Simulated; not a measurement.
NbTe2:

```
Te Nb
1.0
     3.72046    0.00000    0.00000
    -1.86023    3.22202    0.00000
     0.00000    0.00000    7.14827
Te Nb
2 1
Direct
  0.33333 0.66667 0.25437
  0.66667 0.33333 0.74563
  0.00000 0.00000 0.00000
```

Measurements of this composition are mostly on another form, of space group No. 12.

- Program: an electronic-structure code
- Task: relaxation of cell and atoms
- Functional: r2SCAN
- Dispersion: D3(BJ)-ATM
- Potentials or basis: built-in PAW
- Cutoff: 500 eV (not typed: the program's choice for these potentials)
- k mesh: 8 × 8 × 4
- Occupations: fermi-dirac, width 0.05 eV
- Spin: no spin polarisation

At the start: volume 28.56 Å³/atom.

How do energy, volume and symmetry change on relaxing?

It ends after 6 steps and the volume is 27.10 Å³/atom (-5.1 %); space group P-3m1 (No. 164, to 0.05 Å).

The path:
| step | energy change (eV) | largest force (eV/Å) | volume (Å³) |
| --- | --- | --- | --- |
| 1 | 0.0000 | 0.0760 | 85.69 |
| 2 | -0.0159 | 0.0693 | 83.10 |
| 3 | -0.0205 | 0.0295 | 80.81 |
| 4 | -0.0209 | 0.0023 | 81.24 |
| 5 | -0.0210 | 0.0002 | 81.29 |
| 6 | -0.0202 | 0.0001 | 81.29 |

Final structure:
```yaml
crystal:
  lattice:
    - [3.69063, 0.00000, 0.00000]
    - [-1.84532, 3.19618, 0.00000]
    - [0.00000, 0.00000, 6.89174]
  atoms:
    - { symbol: Te, position: [0.33333, 0.66667, 0.26328] }
    - { symbol: Te, position: [0.66667, 0.33333, 0.73672] }
    - { symbol: Nb, position: [0.00000, 0.00000, 0.00000] }
```

Caveat: the plane-wave basis is chosen anew once the cell has moved, so the energies of steps on either side of that aren't comparable; the PAW data sets come from PBE, with cores solved anew for the run's functional, which leaves a small shift of forces and pressure.

Timing: the run behind this (3 atoms in its input) needed 53 s of wall time on 2 threads of Arm Neoverse V1, with a peak memory of 0.58 GiB. The command was `dft run input.yaml --threads 2 --pin off --max-ram 5632MiB --backend cpu --events-out ev --progress --plain --runs-dir out`. The host was shared, so the time is rough. The program was a development build.
